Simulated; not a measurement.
**MoSe2 (R3m): how the settings move a calculation**

Question: which choices in the input matter for MoSe2 (R3m)?

Program: an electronic-structure code. Level of theory: reference: DFT PBE, scalar-relativistic, plane waves, PAW. These are calculated values, not measurements.

10 further runs of the same task are left out: 7 for a known fault of the program, 1 that didn't finish, 2 set aside as unsound or not needed.

**1. The structure to begin with**

It takes space group R3m (No. 160, trigonal). The conventional cell has a = 3.292 Å, b = 3.292 Å, c = 19.392 Å, α = 90.00°, β = 90.00°, γ = 120.00°. Around Mo (site symmetry 3m) lie 6 Se at 2.49 Å. Se (site symmetry 3m) is surrounded by 3 Mo at 2.49 Å.

Structure file:

```
Mo Se
1.0
     1.64600    0.95032    6.46400
    -1.64600    0.95032    6.46400
     0.00000   -1.90064    6.46400
Mo Se
1 2
Direct
  0.66670 0.66670 0.66670
  0.25037 0.25037 0.25037
  0.41670 0.41670 0.41670
```

**2. Reference**

The input, input.yaml:

```yaml
crystal:
  lattice:
    - [1.6460005316, 0.95031885, 6.4639983712]
    - [-1.6460005316, 0.95031885, 6.4639983712]
    - [0.0, -1.9006377, 6.4639983712]
  atoms:
    - { symbol: Mo, position: [0.6667, 0.6667, 0.6667], spin: 0.05 }
    - { symbol: Se, position: [0.2503666667, 0.2503666667, 0.2503666667] }
    - { symbol: Se, position: [0.4167, 0.4167, 0.4167] }
basis:
  ecutwfc: 420
  ecutrho_ratio: 4
kpoints:
  mp_grid: { grid: [8, 8, 8] }
hamiltonian:
  xc: pbe
scf:
  occupations: { method: gaussian, width: 0.05 }
  lower_state_search: "off"
output:
  forces: true
  stress: true
  eigenvalues: true
  populations: true
magnetization:
  spin_polarized: true
relax:
  f_tol: 0.015
  max_steps: 40
  cell: { stress_tol: 0.15, fix: [volume] }
checkpoint:
  read: start.run
  write: ck
  compress: false
  write_wavefunctions: false
  write_every: 100000
```

On the command line:

```sh
> dft run input.yaml --threads 4 --pin off --max-ram 8192MiB --backend cpu --events-out ev --progress --plain --runs-dir out
```

From the output:

```text
[...]
Basis set: ecut = 420 eV, 1209 PW (Γ), FFT grids on a1−a3, a2−a3, a3, exchange–correlation on 48×48×96 points (8 copies of the dense FFT grid, shifted against one another)
[...]
Magnetic group: BNS 160.65 (UNI 1295), of the structure as read, at distance tolerance 3.9e-5 Å
k-points: 65 of 512 (time reversal used)
[...]
SCF iter   1: F=—  HF=-15896.115301 eV  |F-HF|=—  |Δ(HF+E_count)|=         —  Δρ=1.53e-6 (↑1.53e-6 ↓1.33e-6)  dr2=1.47e-8  dr2_m=8.19e-12  M=0.000 μB ∫|m|=0.000 μB  β_m=0.30  ethr=1.56e-7  ⟨swp⟩=4.0  Hψ=23846  notcnv=0
[...]
preconditioner: auto → Resta (q_TF=auto, 2.605 Å⁻¹)  ε∞=6.3  [insulator: Δε(μ)=0.984 eV  Ē_g=8.779 eV  σ=0.050 eV  W_gap=1.00  n_scr=22 (ndim 8)  ℏωp=20.2 eV  f_vac=0.065  D(μ)=0.00/eV (n_scr^D=0)  ε∞_Penn≈6.3]
[...]
SCF iter   2: F=-15896.115301 eV  HF=-15896.115301 eV  |F-HF|=1.39e-9  |Δ(HF+E_count)|=   3.30e-9  Δρ=8.35e-7 (↑8.35e-7 ↓7.52e-7)  dr2=1.77e-9  dr2_m=5.24e-12  M=0.000 μB ∫|m|=0.000 μB  ethr=3.19e-11  ⟨swp⟩=6.6  Hψ=15253  notcnv=0
[...]
relax step   1: F+E_penalty+E_count = -15896.11530076 eV  Δ(F+E_penalty+E_count) = +0.000e0 eV  max|allowed force component| = 1.123e0 eV/Å  Δτ_max = 0.0000 Å  P = +7.686 GPa  Ω = 60.667 Å³  fix = [volume]  reactions: volume +7.686 GPa  (2 SCF iters, dr2 thres
Basis set: ecut = 420 eV, 1203 PW (Γ), FFT grids on a1−a3, a2−a3, a3, exchange–correlation on 48×48×96 points (8 copies of the dense FFT grid, shifted against one another)
[...]
relax step   2: F+E_penalty+E_count = -15896.10471638 eV  Δ(F+E_penalty+E_count) = +1.058e-2 eV  max|allowed force component| = 1.020e0 eV/Å  Δτ_max = 0.1121 Å  P = -1.254 GPa  Ω = 60.667 Å³  fix = [volume]  (7 SCF iters, dr2 threshold 3.00e-7 eV, rejected (li
[...]
relax step   3: F+E_penalty+E_count = -15896.17610756 eV  Δ(F+E_penalty+E_count) = -6.081e-2 eV  max|allowed force component| = 7.218e-2 eV/Å  Δτ_max = 0.0546 Å  P = +3.151 GPa  Ω = 60.667 Å³  energy of the carried Pulay correction = -5.616e-18 eV  fix = [volu
[...]
relax step   4: F+E_penalty+E_count = -15896.17646541 eV  Δ(F+E_penalty+E_count) = -3.578e-4 eV  max|allowed force component| = 3.531e-3 eV/Å  Δτ_max = 0.0053 Å  P = +2.764 GPa  Ω = 60.667 Å³  fix = [volume]  reactions: volume +2.764 GPa  (5 SCF iters, dr2 thr
[...]
SCF iter   4: F=—  HF=-15896.176465 eV  |F-HF|=—  |Δ(HF+E_count)|=   2.67e-9  Δρ=5.61e-7 (↑5.61e-7 ↓5.61e-7)  dr2=6.76e-10  dr2_m=6.20e-16  M=0.000 μB ∫|m|=0.000 μB  β_m=0.72  ethr=9.02e-12  ⟨swp⟩=2.5  Hψ=5739  notcnv=0
SCF iter   5: F=-15896.176465 eV  HF=-15896.176465 eV  |F-HF|=5.82e-11  |Δ(HF+E_count)|=  2.26e-10  Δρ=2.62e-7 (↑2.62e-7 ↓2.61e-7)  dr2=2.21e-10  dr2_m=2.52e-16  M=0.000 μB ∫|m|=0.000 μB  ethr=1.00e-12  ⟨swp⟩=4.1  Hψ=12956  notcnv=0
[...]
relax step   5: F+E_penalty+E_count = -15896.17646494 eV  Δ(F+E_penalty+E_count) = +4.677e-7 eV  max|allowed force component| = 3.523e-3 eV/Å  Δτ_max = 0.0000 Å  P = +2.764 GPa  Ω = 60.667 Å³  fix = [volume]  reactions: volume +2.764 GPa  stress off target by 
[...]
SCF converged after 5 iterations
Magnetization: 0.0000 μB (23.0000 up, 23.0000 down)
[...]
Free energy (F): -15896.176465 eV
[...]
E sigma→0 (E₀):  -15896.176465 eV
Fermi energy:    12.868976 eV
[...]
  P = ⅓ Tr σ = 2.7639 GPa (27.639 kbar)
[...]
--- Relaxed structure (4 steps of the walk, 3 accepted, 1 SCFs on fresh bases) ---
[...]
```

Wall time 26 s (4 threads of Arm Neoverse V1, shared host); peak memory 0.48 GiB.

**3. Changed: xc_grid 1, mp_grid.grid [6, 6, 6], dr2_threshold 1.0e-08, lower_state_search left out**

The input, input.yaml:

```yaml
crystal:
  lattice:
    - [1.645954130866, 0.950292060529, 6.464362826641]
    - [-1.645954130866, 0.950292060529, 6.464362826641]
    - [3.354279900013e-34, -1.900584121058, 6.464362826641]
  atoms:
    - { symbol: Mo, position: [0.6668371087898, 0.6668371087898, 0.6668371087898], spin: 2.0 }
    - { symbol: Se, position: [0.2472747365648, 0.2472747365648, 0.2472747365648] }
    - { symbol: Se, position: [0.4196548213454, 0.4196548213454, 0.4196548213454] }
basis:
  ecutwfc: 420
  ecutrho_ratio: 4
  xc_grid: 1
kpoints:
  mp_grid: { grid: [6, 6, 6] }
hamiltonian:
  xc: pbe
scf:
  occupations: { method: gaussian, width: 0.05 }
  convergence: { dr2_threshold: 1.0e-08 }
output:
  forces: true
  stress: true
magnetization:
  spin_polarized: true
```

On the command line:

```sh
> dft run input.yaml --threads 4 --pin off --max-ram 8192MiB --backend cpu --events-out ev --progress --plain --runs-dir out
```

What it wrote, cut to the lines that bear on the results:

```text
Warning: output.stress: scf.convergence.dr2_threshold = 1e-8 eV is looser than the 3e-10 eV advised for a printed stress (1e-10 eV for each atom of the cell: 3). What an SCF threshold leaves in a stress goes as its square root, and in the free energy as the threshold itself, and one [...]
Warning: RAYON_NUM_THREADS=4 ignored (pool sized by the plan → 4); use --threads N
[...]
Pseudopotentials: kind: paw
Pseudopotential: Mo, paw, valence charge 14, recommended cutoff 420 eV (normal), Mo.paw
Pseudopotential: Se, paw, valence charge 16, recommended cutoff 420 eV (normal), Se.paw
Functional definition: PBE
[...]
Crystal: 3 atoms, lattice volume = 60.667 Å³
Basis set: ecut = 420 eV, 1209 PW (Γ), FFT grids on a1−a3, a2−a3, a3
Bands: 29, of which v1, the nominal top of the filled ones, is band 23 counted from 1 (22 counted from 0)
Symmetry: 6 space group operations
Space group: R3m (ITA 160), of the structure as read, at distance tolerance 3.9e-5 Å
Magnetic group: BNS 160.65 (UNI 1295), of the structure as read, at distance tolerance 3.9e-5 Å
k-points: 32 of 216 (time reversal used)
[...]
Starting moments: Σ|m| = 2 μB on 1 of 3 sites
[...]
SCF iter   1: F=—  HF=-15897.361984 eV  |F-HF|=—  |Δ(HF+E_count)|=         —  Δρ=6.10e-2 (↑6.10e-2 ↓2.77e-2)  dr2=2.70e0  dr2_m=7.73e-1  M=0.000 μB ∫|m|=0.240 μB  β_m=0.30  ethr=3.10e-3  ⟨swp⟩=5.9  Hψ=7241  notcnv=0
[...]
spin=Collinear: Resta preconditioning applied to the charge; magnetization (m = ρ↑ − ρ↓) channel mixes plain (no charge-response kernel on spin).
[...]
SCF iter  12: F=-15896.176964 eV  HF=-15896.176964 eV  |F-HF|=3.69e-10  |Δ(HF+E_count)|=   2.36e-9  Δρ=3.70e-7 (↑2.23e-7 ↓3.70e-7)  dr2=4.80e-10  dr2_m=4.01e-12  M=0.000 μB ∫|m|=0.000 μB  ethr=6.65e-12  ⟨swp⟩=2.0  Hψ=5743  notcnv=0
[...]
WARN: the starting moments were not kept: the SCF closed with an absolute magnetisation of 4.0e-6 μB, where they sum to 2 μB in size (1 site). That is at most 0.1 of that sum. Measured as dr2_m measures the in/out step, that magnetisation stands 1.6e-12 eV from none, at or under the [...]
SCF converged after 12 iterations
Magnetization: 0.0000 μB (23.0000 up, 23.0000 down)
Absolute magnetization: 0.0000 μB (∫|ρ↑−ρ↓|, with the PAW one-centre terms)
Spin contamination: 0.0000 ħ² per cell (⟨S²⟩ above its minimum at these occupations)
Per-site moments (μB) at R_I (Å): [(1.529977628168159e-6, 1.043843044516161), (-6.957499232401577e-7, 1.0442550791205716), (-6.970852150951177e-7, 1.043843044516161)]
Free energy (F): -15896.176964 eV
[...]
E sigma→0 (E₀):  -15896.176964 eV
Fermi energy:    12.838457 eV
[...]
--- Forces (eV/Å), atoms counted from 1 ---
  atom   1  Mo     0.00000000    -0.00000000     0.00102817
  atom   2  Se     0.00000000     0.00000000    -0.00145640
  atom   3  Se     0.00000000     0.00000000     0.00043130
[...]
--- Stress (GPa, compression-positive) ---
        2.803093       0.000000      -0.000000
        0.000000       2.803093      -0.000000
       -0.000000      -0.000000       2.653644
  P = ⅓ Tr σ = 2.7533 GPa (27.533 kbar)
```

It took 4 s on 4 threads of Arm Neoverse V1, shared host; peak memory 0.37 GiB.

Changing the numerical grids, k-point mesh, convergence setting and search for lower states moves the energy by -0.2 meV/atom, and the gap on the mesh goes from 0.95 to 0.89 eV. A gap read on a mesh depends on which points the mesh holds, and a coarse mesh shifts the density too.

**4. Changed: mp_grid.shift [0.5, 0.5, 0.5], hubbard.sites [{species: Mo, l: d, u_eff: 2.0}], hubbard.double_counting amf, lower_state_search left out**

The input, input.yaml:

```yaml
crystal:
  lattice:
    - [1.645954130866, 0.950292060529, 6.464362826641]
    - [-1.645954130866, 0.950292060529, 6.464362826641]
    - [3.354279900013e-34, -1.900584121058, 6.464362826641]
  atoms:
    - { symbol: Mo, position: [0.6668371087898, 0.6668371087898, 0.6668371087898], spin: 2.0 }
    - { symbol: Se, position: [0.2472747365648, 0.2472747365648, 0.2472747365648] }
    - { symbol: Se, position: [0.4196548213454, 0.4196548213454, 0.4196548213454] }
basis:
  ecutwfc: 420
  ecutrho_ratio: 4
kpoints:
  mp_grid: { grid: [8, 8, 8], shift: [0.5, 0.5, 0.5] }
hamiltonian:
  xc: pbe
  hubbard: { sites: [{ species: Mo, l: d, u_eff: 2.0 }], double_counting: amf }
scf:
  occupations: { method: gaussian, width: 0.05 }
output:
  forces: true
  stress: true
  write_density: true
  write_potential: true
  elf: true
  volumetric_format: npy
magnetization:
  spin_polarized: true
```

On the command line:

```sh
> dft run input.yaml --threads 4 --pin off --max-ram 8192MiB --backend cpu --events-out ev --progress --plain --runs-dir out
```

What it wrote, cut to the lines that bear on the results:

```text
Warning: RAYON_NUM_THREADS=4 ignored (pool sized by the plan → 4); use --threads N
[...]
Mo: projections on atomic orbitals take those of the free atom [Ar 3d10] 4s2 4p6 4d5 5s1, of charge +0.00 (hamiltonian.pseudopotentials.projection_atoms); the dataset's partial waves leave at most 6.0e-6 of an orbital's norm unspanned inside its sphere
Se: projections on atomic orbitals take those of the free atom [Ar] 3d10 4s2 4p4, of charge +0.00 (hamiltonian.pseudopotentials.projection_atoms); the dataset's partial waves leave at most 2.3e-6 of an orbital's norm unspanned inside its sphere
[...]
[... 4 set-up lines as earlier in the session ...]
[...]
Crystal: 3 atoms, lattice volume = 60.667 Å³
Basis set: ecut = 420 eV, 1209 PW (Γ), FFT grids on a1−a2, a2, −a2+a3, exchange–correlation on 48×96×48 points (8 copies of the dense FFT grid, shifted against one another)
[...]
WARN: the starting moments were not kept: the SCF closed with an absolute magnetisation of 1.0e-6 μB, where they sum to 2 μB in size (1 site). That is at most 0.1 of that sum. Measured as dr2_m measures the in/out step, that magnetisation stands 1.5e-13 eV from none, at or under the [...]
SCF converged after 16 iterations
Magnetization: 0.0000 μB (23.0000 up, 23.0000 down)
Absolute magnetization: 0.0000 μB (∫|ρ↑−ρ↓|, with the PAW one-centre terms)
Spin contamination: 0.0000 ħ² per cell (⟨S²⟩ above its minimum at these occupations)
Per-site moments (μB) at R_I (Å): [(1.7362676219734997e-10, 1.043843044516161), (3.408336454768721e-8, 1.0442550791205716), (4.8101448199371385e-8, 1.043843044516161)]
Free energy (F): -15896.188261 eV
[...]
E sigma→0 (E₀):  -15896.188261 eV
Fermi energy:    12.805690 eV
[...]
DFT+U double counting: amf (around mean field; hamiltonian.hubbard.double_counting)
--- Forces (eV/Å), atoms counted from 1 ---
  atom   1  Mo     0.00000000     0.00000000     0.00160064
  atom   2  Se     0.00000000    -0.00000000     0.00017966
  atom   3  Se     0.00000000     0.00000000    -0.00177975
[...]
--- Stress (GPa, compression-positive) ---
        2.890168       0.000000      -0.000000
        0.000000       2.890168      -0.000000
       -0.000000      -0.000000       2.667514
  P = ⅓ Tr σ = 2.8160 GPa (28.160 kbar)
--- Band table (eV; the first three rows and the last of 120) ---
[...]
Occupation matrices written to <dir>
```

It took 18 s on 4 threads of Arm Neoverse V1, shared host; peak memory 0.58 GiB.

Changing the k-point mesh, Hubbard U, double counting of the Hubbard term and search for lower states moves the energy by -3.9 meV/atom, and the gap on the mesh goes from 0.95 to 0.99 eV. The U term adds an energy of its own, so the shift says nothing about which run is better. A gap read on a mesh depends on which points the mesh holds, and a coarse mesh shifts the density too.

(Continued in part 2 of 2.)
